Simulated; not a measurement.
A calculation with the unnamed code. Plane-wave DFT: natural occupations of the f shells on orthogonalised atomic orbitals at the end of the run, rising, by spin; atoms or cell relaxed as the task says.

```
cell
1.0
     7.2182    0.0000    0.0025
     0.0000    4.2363    0.0000
    -0.0028    0.0000    8.4143
Gd In Rh
4 4 4
Direct
  0.0309 0.0000 0.6773
  0.5309 0.0000 0.8227
  0.9691 0.5000 0.3227
  0.4691 0.5000 0.1773
  0.1444 0.0000 0.0623
  0.6444 0.0000 0.4377
  0.8556 0.5000 0.9377
  0.3556 0.5000 0.5623
  0.2662 0.0000 0.3709
  0.7662 0.0000 0.1291
  0.7338 0.5000 0.6291
  0.2338 0.5000 0.8709
```

Starting moments (μB): Gd number 1 7, Gd number 2 7, Gd number 3 7, Gd number 4 7; others 0.

| quantity | value |
| --- | --- |
| cell charge | 0 e |
| spin | collinear |
| scf start | atoms |
| lower state search | off |
| functional | PBEsol |
| wave cutoff | 420 eV |
| k mesh | 4, 4, 2 |
| k shift | 0, 0, 0 mesh steps |
| gaussian smearing | 0.1 eV |
| task | single point |

**Question.** How are the f shells occupied at the end?

**Answer.** 

```csv
shell atom,shell element,shell spin,shell occupation 1 (e),shell occupation 2 (e),shell occupation 3 (e),shell occupation 4 (e),shell occupation 5 (e),shell occupation 6 (e),shell occupation 7 (e)
1,Gd,up,1,1,1,1,1,1,1
1,Gd,down,0.01,0.02,0.02,0.02,0.02,0.03,0.03
2,Gd,up,1,1,1,1,1,1,1
2,Gd,down,0.01,0.02,0.02,0.02,0.02,0.03,0.03
3,Gd,up,1,1,1,1,1,1,1
3,Gd,down,0.01,0.02,0.02,0.02,0.02,0.03,0.03
4,Gd,up,1,1,1,1,1,1,1
4,Gd,down,0.01,0.02,0.02,0.02,0.02,0.03,0.03
```

Caveats: Gd without a U keeps its half-filled shell, but its 4f levels lie too near the Fermi level; coarse k mesh; occupations loosely converged; open f or d shells may hold a state above the lowest.

Time and hardware: the PBEsol single point behind this (12 atoms in its input) needed 30 s of wall time on 8 threads of Arm Neoverse V1, with a peak memory of 2.1 GiB. The command was `dft run input.yaml --threads 8 --pin off --max-ram 14336MiB --backend cpu --events-out ev --progress --plain --runs-dir out`. The host was shared, and the program was a development build.
